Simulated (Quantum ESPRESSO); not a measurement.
# TaS2 (P-3m1) in Quantum ESPRESSO: notebook, part 3 of 3

Quantum ESPRESSO 7.5. Earlier steps stand in the parts before.

## (6) Single point, LDA, 18.60 Å³/atom

pw.in

```
&CONTROL
  calculation = 'scf'
  prefix = 'pwscf'
  outdir = './tmp'
  pseudo_dir = './pseudo'
  tprnfor = .true.
  tstress = .true.
  disk_io = 'nowf'
/
&SYSTEM
  ibrav = 0
  nat = 3
  ntyp = 2
  ecutwfc = 58
  nbnd = 19
  occupations = 'smearing'
  smearing = 'fd'
  degauss = 0.00367493
/
&ELECTRONS
  conv_thr = 6d-10
  electron_maxstep = 120
  mixing_beta = 0.5
/
ATOMIC_SPECIES
Ta   180.9479 Ta.upf
S     32.0600 S.upf
CELL_PARAMETERS angstrom
   3.3275161011    0.0000000000    0.0000000000
  -1.6637580505    2.8817134751    0.0000000000
   0.0000000000    0.0000000000    5.8206699559
ATOMIC_POSITIONS crystal
Ta     0.0000000000    0.0000000000    0.0000000000
S      0.6666666667    0.3333333333    0.7500000000
S      0.3333333333    0.6666666667    0.2500000000
K_POINTS automatic
9 9 5 0 0 0
```

Potentials or basis: PseudoDojo 0.4.1 SR LDA standard.

On the command line:

```
OMP_NUM_THREADS=1 pw.x -in pw.in > pw.out
```

The run converged. Its results:

* Free energy: -2378.2937 eV
* Pressure: 3.9 GPa
* Largest force: 1.054 eV/Å
* Band gap on the k mesh: none (metal or under the smearing width)

Caveat: forces of over 1 eV/Å show positions far from the minimum, so gaps and moduli don't describe the material at rest.

## (7) Single point, LDA, 18.98 Å³/atom

pw.in, as its differences from that of step 6:

```diff
@@ -28,5 +28,5 @@
 CELL_PARAMETERS angstrom
-   3.3275161011    0.0000000000    0.0000000000
-  -1.6637580505    2.8817134751    0.0000000000
-   0.0000000000    0.0000000000    5.8206699559
+   3.3500000000    0.0000000000    0.0000000000
+  -1.6750000000    2.9011851027    0.0000000000
+   0.0000000000    0.0000000000    5.8600000000
 ATOMIC_POSITIONS crystal
```

On the command line:

```
OMP_NUM_THREADS=1 pw.x -in pw.in > pw.out
```

The run converged. Its results:

```
Free energy            : -2378.3102 eV
Pressure               : 0.8 GPa
Largest force          : 0.706 eV/Å
Band gap on the k mesh : none (metal or under the smearing width)
```

## (8) Single point, LDA, 19.36 Å³/atom

pw.in, as its differences from that of step 7:

```diff
@@ -28,5 +28,5 @@
 CELL_PARAMETERS angstrom
-   3.3500000000    0.0000000000    0.0000000000
-  -1.6750000000    2.9011851027    0.0000000000
-   0.0000000000    0.0000000000    5.8600000000
+   3.3721860770    0.0000000000    0.0000000000
+  -1.6860930385    2.9203988090    0.0000000000
+   0.0000000000    0.0000000000    5.8988090780
 ATOMIC_POSITIONS crystal
```

On the command line:

```
OMP_NUM_THREADS=1 pw.x -in pw.in > pw.out
```

The run converged. Its results:

| Quantity | Value |
| --- | --- |
| Free energy | -2378.3064 eV |
| Pressure | -1.9 GPa |
| Largest force | 0.383 eV/Å |
| Band gap on the k mesh | none (metal or under the smearing width) |

## (9) Single point, LDA, 19.74 Å³/atom

pw.in, as its differences from that of step 8:

```diff
@@ -28,5 +28,5 @@
 CELL_PARAMETERS angstrom
-   3.3721860770    0.0000000000    0.0000000000
-  -1.6860930385    2.9203988090    0.0000000000
-   0.0000000000    0.0000000000    5.8988090780
+   3.3940840028    0.0000000000    0.0000000000
+  -1.6970420014    2.9393629690    0.0000000000
+   0.0000000000    0.0000000000    5.9371141064
 ATOMIC_POSITIONS crystal
```

Potentials or basis: PseudoDojo 0.4.1 SR LDA standard.

On the command line:

```
OMP_NUM_THREADS=1 pw.x -in pw.in > pw.out
```

Results (log left out):

```
Free energy            : -2378.2843 eV
Pressure               : -4.3 GPa
Largest force          : 0.081 eV/Å
Band gap on the k mesh : none (metal or under the smearing width)
```

## (10) Single point, LDA, 20.12 Å³/atom

pw.in, as its differences from that of step 9:

```diff
@@ -28,5 +28,5 @@
 CELL_PARAMETERS angstrom
-   3.3940840028    0.0000000000    0.0000000000
-  -1.6970420014    2.9393629690    0.0000000000
-   0.0000000000    0.0000000000    5.9371141064
+   3.4157029551    0.0000000000    0.0000000000
+  -1.7078514776    2.9580855309    0.0000000000
+   0.0000000000    0.0000000000    5.9749311394
 ATOMIC_POSITIONS crystal
```

On the command line:

```
OMP_NUM_THREADS=1 pw.x -in pw.in > pw.out
```

The run converged. Its results:

| Item | Value |
| --- | --- |
| Free energy | -2378.2456 eV |
| Pressure | -6.5 GPa |
| Largest force | 0.200 eV/Å |
| Band gap on the k mesh | none (metal or under the smearing width) |

## (11) Equation of state, LDA

No new run: the results of the series are fitted here.

What came out:

```
Equilibrium volume                        : 19.10 Å³/atom
Bulk modulus at fixed shape and positions : 139 GPa
Pressure derivative of the bulk modulus   : 4.2
```

Energy against volume, from the lowest point:
| volume (Å³/atom) | energy (meV/atom) |
| --- | --- |
| 17.845 | 39.90 |
| 18.225 | 18.54 |
| 18.605 | 5.51 |
| 18.984 | 0.00 |
| 19.364 | 1.27 |
| 19.744 | 8.65 |
| 20.123 | 21.54 |

Caveat: the cell was scaled at fixed shape and fractional positions, which overstates the stiffness of a crystal with free parameters, most of all of layers and chains.

## (12) Overview

```tsv
task	level	potentials or basis	cutoff (eV)	form of the LDA correlation	SCF threshold	gap on the mesh (eV)
band structure	LDA	PseudoDojo 0.4.1 SR LDA standard	789	PW92	6e-10 Ry	none
band structure	r2SCAN	SG15 PBE 1.2	1020	-	1e-08 Ry	none
equation of state	LDA	PseudoDojo 0.4.1 SR LDA standard	789	PW92	6e-10 Ry	-
```

Alike in all rows: no spin polarisation; cell as given; k mesh 9 × 9 × 5; smearing fermi-dirac 0.05 eV.

Caveats: spin-orbit coupling is left out, which moves the levels of the heavy elements (some runs); the potentials were made for another functional, which shifts forces and pressure (some runs); with symmetry on, this program's meta-GGA energies come out too high by up to tenths of an eV an atom and by a volume-dependent amount, so energies, forces, stress and fitted or relaxed cells aren't listed (some runs); the cell was scaled at fixed shape and fractional positions, which overstates the stiffness of a crystal with free parameters, most of all of layers and chains (some runs).

Total energies depend on the potentials used, so only differences within one code and one set of settings carry meaning.
